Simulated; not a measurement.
## Calculated quadrupolar parameters for LiMgAlH₆

The cell is a computed structure from the Materials Project (it need not be an observed phase), ions relaxed with PBE at fixed cell.

```xyz
27
Lattice="8.0005 0.0000 0.0000 -4.0002 6.9286 0.0000 0.0000 0.0000 4.3738" Properties=species:S:1:pos:R:3 pbc="T T T"
Li    1.1843    2.0514    2.1869
Li   -2.8159    4.8773    2.1869
Li    5.6318    0.0000    2.1869
Mg    2.5506    4.4178    0.0000
Mg   -1.4496    2.5108    0.0000
Mg    2.8993    0.0000    0.0000
Al    0.0000    0.0000    0.0000
Al    0.0000    4.6191    2.1767
Al    4.0002    2.3095    2.1970
H     1.2946    0.6582    3.4138
H     3.9230    5.4784    3.4138
H     6.7832    0.7920    3.4138
H    -2.7057    6.2704    0.9600
H     2.7829    6.1366    0.9600
H    -0.0773    1.4502    0.9600
H     5.1719    3.1465    3.1857
H     4.1392    0.8764    3.1857
H     2.6896    2.9058    3.1857
H     1.1717    3.7822    1.1880
H    -1.3106    4.0228    1.1880
H     0.1389    6.0522    1.1880
H     1.2715    5.2903    3.1608
H    -0.0545    3.1824    3.1608
H    -1.2170    5.3847    3.1608
H     5.2717    1.6384    1.2130
H     2.7833    1.5440    1.2130
H     3.9457    3.7463    1.2130
```

Atom numbers follow the list; atoms alike are taken as one site, whose name carries the number of the first.

Computed with an electronic-structure code: DFT, PBE, plane waves and PAW, scalar-relativistic, 420 eV cutoff, Γ-centred 4×4×6 k-points, Fermi–Dirac smearing 0.02 eV.

C_Q = eQV_zz/h, which is 24.18 MHz for Q = 1 b and V_zz = 10²¹ V/m²; η = (V_xx − V_yy)/V_zz. Directions are in the Cartesian axes of the cell vectors above, for the atom listed; none is given where the gradient is under 0.02 or η is above 0.95.

```csv
site,first atom,first shell,V_zz (10²¹ V/m²),η,"direction of V_zz (x, y, z)"
Li,1,6 H at 1.86–2.00 Å,-0.026,0.29,0.43 -0.25 0.86
Mg,4,6 H at 1.93–1.98 Å,0.31,0.19,0.83 -0.48 0.27
Al7,7,6 H at 1.74 Å,0.29,0.00,0.00 0.00 1.00
Al8,8,6 H at 1.74–1.75 Å,0.35,0.00,0.00 0.00 1.00
H10,10,"1 Al at 1.74 Å, 1 Li at 1.86 Å, 1 Mg at 1.98 Å; also 1 Li at 2.98 Å",-0.59,0.84,0.03 0.76 0.65
H16,16,"1 Al at 1.75 Å, 1 Mg at 1.93 Å, 1 Li at 2.00 Å; also 1 Mg at 3.15 Å, 1 Li at 3.33 Å, 1 Al at 3.34 Å",0.74,0.53,0.75 0.20 0.64
H22,22,"1 Al at 1.74 Å, 1 Li at 1.94 Å, 1 Mg at 1.97 Å; also 1 Mg at 3.13 Å",0.69,0.63,0.77 0.13 0.63
```

An axis of threefold or higher order runs through Al7 and Al8, so V_zz lies along it and η is zero.

A run of the calculation behind this (27 atoms in its input) took 60 s on one thread of Arm Neoverse V1. Command: `dft run input.yaml --threads 1 --pin off --max-ram 2560MiB --backend cpu --events-out ev --progress --plain --runs-dir out`. The host was shared with other jobs. The program was a development build.
